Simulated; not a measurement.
**NaCl: the effect of target pressure**

NaCl:

```
Cl Na
1.0
     0.00000    2.79406    2.79406
     2.79406    0.00000    2.79406
     2.79406    2.79406    0.00000
Cl Na
1 1
Direct
  0.50000 0.50000 0.50000
  0.00000 0.00000 0.00000
```

The cell is a database's computed one.

Alike in all runs:

```yaml
Program: an electronic-structure code
Task: relaxation of cell and atoms
Functional: PBEsol
Potentials_or_basis: all-electron LAPW, scalar-relativistic
Basis_error_allowed: 0.001 eV/atom
k_mesh: 8 × 8 × 8
Occupations: fermi-dirac, width 0.05 eV
Spin: no spin polarisation
```

Each run relaxes the cell or the atoms first.

| target pressure | relaxed volume (Å³/atom) | gap on the mesh (eV) |
| --- | --- | --- |
| 0 GPa | 21.98 | 5.01 |
| 5 GPa | ? | ? |
| 10 GPa | 17.52 | 6.03 |
| 20 GPa | 15.59 | 6.71 |
| 30 GPa | 14.36 | 6.86 |

**Question.** What does the run with target pressure 5 GPa give?

**Answer.** Relaxed volume 19.12 Å³/atom; gap on the mesh 5.59 eV.

Worked out: In Murnaghan's law V^(-B') rises as a straight line in P. The other rows fit best with B' = 3.9, V0 = 21.99 Å³/atom and B0 = 27 GPa, which gives 19.16 Å³/atom at 5 GPa, against the run's 19.12. A parabola through the other rows of the gap on the mesh, of slope 0.106 eV per GPa there, gives 5.58 eV, against the run's 5.59.

Caveats: the volume moved by over 15 % (some runs).

A k mesh can miss the band edges.

Cost: 5 timed runs behind this (PBEsol cell relaxation; inputs of 2 atoms) took 5.3 to 13 s of wall time each (median 10 s), on one thread of AMD EPYC 7R43 (Zen 3). Launch command: `dft run input.yaml --threads 1 --pin off --max-ram 3072MiB --backend cpu --events-out ev --progress --plain --runs-dir out`. The hosts were shared with other jobs. The program was a development build.
